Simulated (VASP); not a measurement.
# Li₂S, band structure: which settings are enough?

Li₂S, Fm-3m (no. 225), 3 atoms in the cell. RPBE; PAW potentials S, Li_sv (PBE set). VASP 6.6.1.

Wanted: band energies at the path's corners within 0.02 eV; gap on the path within 0.01 eV.

What the run is for: bands; Route: KPOINTS_OPT.

Caution: the series after EDIFF ran at its loose choice, so their scatter is partly unfinished convergence.

Band energies at the path's corners: the two highest filled and two next bands alone, counted from the valence top.

POSCAR:
```
Li2S
1.0
    0.0000000000      2.8445000000      2.8445000000
    2.8445000000      0.0000000000      2.8445000000
    2.8445000000      2.8445000000      0.0000000000
S Li
1 2
Direct
    0.0000000000      0.0000000000      0.0000000000
    0.7500000000      0.7500000000      0.7500000000
    0.2500000000      0.2500000000      0.2500000000
```

The series start from Plane-wave cutoff (eV): 580; k-point mesh: 6 × 6 × 6; k points a path segment: 12; Electronic threshold (eV): 1e-6; Bands in all (NBANDS): 19; Aspherical gradient terms in the spheres (LASPH): yes. Each series keeps the choices made before it, and each single choice may use up half of a tolerance.

## Plane-wave cutoff (eV)

| Plane-wave cutoff (eV) | Band energies at the path's corners, largest deviation (eV) | Gap on the path (eV) |
|---|---|---|
| 400 | 0.184 | 3.523 |
| 500 | 0.020 | 3.539 |
| 580 | 0.015 | 3.540 |
| 650 | 0.011 | 3.541 |
| 800 (reference) | 0.000 | 3.542 |

Chosen: 800; the next looser run is off by more than half of the tolerance, so convergence isn't shown beyond this value.

## k-point mesh

| k-point mesh | Band energies at the path's corners, largest deviation (eV) | Gap on the path (eV) |
|---|---|---|
| 2 × 2 × 2 | 0.141 | 3.489 |
| 3 × 3 × 3 | 0.021 | 3.530 |
| 4 × 4 × 4 | 0.004 | 3.540 |
| 6 × 6 × 6 | 0.000 | 3.542 |
| 7 × 7 × 7 | 0.000 | 3.542 |
| 8 × 8 × 8 | 0.000 | 3.542 |
| 11 × 11 × 11 (reference) | 0.000 | 3.542 |

Chosen: 4 × 4 × 4, the loosest value from which every tighter one stays within half of the tolerance.

## k points a path segment

| k points a path segment | Band energies at the path's corners, largest deviation (eV) | Gap on the path (eV) |
|---|---|---|
| 5 | 0.000 | 3.540 |
| 8 | 0.000 | 3.540 |
| 12 | 0.000 | 3.540 |
| 20 | 0.000 | 3.540 |
| 32 (reference) | 0.000 | 3.540 |

Chosen: 5.

## Electronic threshold (eV)

| Electronic threshold (eV) | Band energies at the path's corners, largest deviation (eV) | Gap on the path (eV) |
|---|---|---|
| 0.001 | 0.018 | 3.524 |
| 0.0001 | 0.000 | 3.540 |
| 1e-5 | 0.000 | 3.540 |
| 1e-6 | 0.000 | 3.540 |
| 1e-7 (reference) | 0.000 | 3.540 |

Chosen: 0.0001.

## Bands in all (NBANDS)

| Bands in all (NBANDS) | Band energies at the path's corners, largest deviation (eV) | Gap on the path (eV) |
|---|---|---|
| 8 | 0.015 | 3.540 |
| 9 | 0.001 | 3.540 |
| 10 | 0.002 | 3.540 |
| 12 | 0.003 | 3.539 |
| 19 | 0.000 | 3.540 |
| 29 (reference) | 0.000 | 3.540 |

Chosen: 9.

All of these runs have EDIFF = 0.0001, as chosen above, so part of the differences may be unfinished self-consistency or another electronic state.

## Aspherical gradient terms in the spheres (LASPH)

| Aspherical gradient terms in the spheres (LASPH) | Band energies at the path's corners, largest deviation (eV) | Gap on the path (eV) | Time (s) |
|---|---|---|---|
| yes | 0.000 | 3.540 | 13 |
| no | 0.000 | 3.540 | 15 |

Chosen: yes; no other choice that stays within half of the tolerance saves 30 % of the time.

## All choices together

| Input | Band energies at the path's corners, largest deviation (eV) | Gap on the path (eV) |
|---|---|---|
| the program's defaults (naive) | 0.016 | 3.538 |
| chosen settings | 0.004 | 3.540 |
| reference settings throughout | 0.000 | 3.542 |

The chosen settings stay within the tolerance of the reference run, but the reference itself isn't shown to be converged in: Plane-wave cutoff (eV).

## The input

INCAR:
```
GGA = RP
ISMEAR = 0
SIGMA = 0.03
LWAVE = F
LCHARG = F
NBANDS = 9
PREC = Accurate
LASPH = T
LREAL = F
ALGO = Normal
EDIFF = 1E-4
NELM = 120
GGA_COMPAT = F
ENCUT = 800
EFERMI = MIDGAP
```

KPOINTS:
```
Automatic mesh
0
Gamma
  4 4 4
  0 0 0
```

KPOINTS_OPT:
```
path GXWKGLUWLK,UX
5
line-mode
reciprocal
 0.0000000000  0.0000000000  0.0000000000  G
 0.5000000000  0.0000000000  0.5000000000  X

 0.5000000000  0.0000000000  0.5000000000  X
 0.5000000000  0.2500000000  0.7500000000  W

 0.5000000000  0.2500000000  0.7500000000  W
 0.3750000000  0.3750000000  0.7500000000  K

 0.3750000000  0.3750000000  0.7500000000  K
 0.0000000000  0.0000000000  0.0000000000  G

 0.0000000000  0.0000000000  0.0000000000  G
 0.5000000000  0.5000000000  0.5000000000  L

 0.5000000000  0.5000000000  0.5000000000  L
 0.6250000000  0.2500000000  0.6250000000  U

 0.6250000000  0.2500000000  0.6250000000  U
 0.5000000000  0.2500000000  0.7500000000  W

 0.5000000000  0.2500000000  0.7500000000  W
 0.5000000000  0.5000000000  0.5000000000  L

 0.5000000000  0.5000000000  0.5000000000  L
 0.3750000000  0.3750000000  0.7500000000  K

 0.6250000000  0.2500000000  0.6250000000  U
 0.5000000000  0.0000000000  0.5000000000  X
```

Commands:
```
cat potpaw_PBE.64/S/POTCAR potpaw_PBE.64/Li_sv/POTCAR > POTCAR
mpirun -np 1 vasp_std > vasp.out
```

The naive input happens to agree within the tolerance here, in 9.3 s.

Limits: RPBE gaps are mostly well below measured ones; 5 points a segment give these numbers, but are too few to draw the bands.

The chosen input took VASP 6.6.1 13 s on 1 core (Intel Xeon 6975P-C (Granite Rapids)), a shared host.

## An input that fails: damping step far too long

It ends without the result that was asked for.

Changes against the starting input:
```
- ALGO = Normal
- NELM = 120
+ ALGO = Damped
+ NELM = 77
+ TIME = 4.0
```
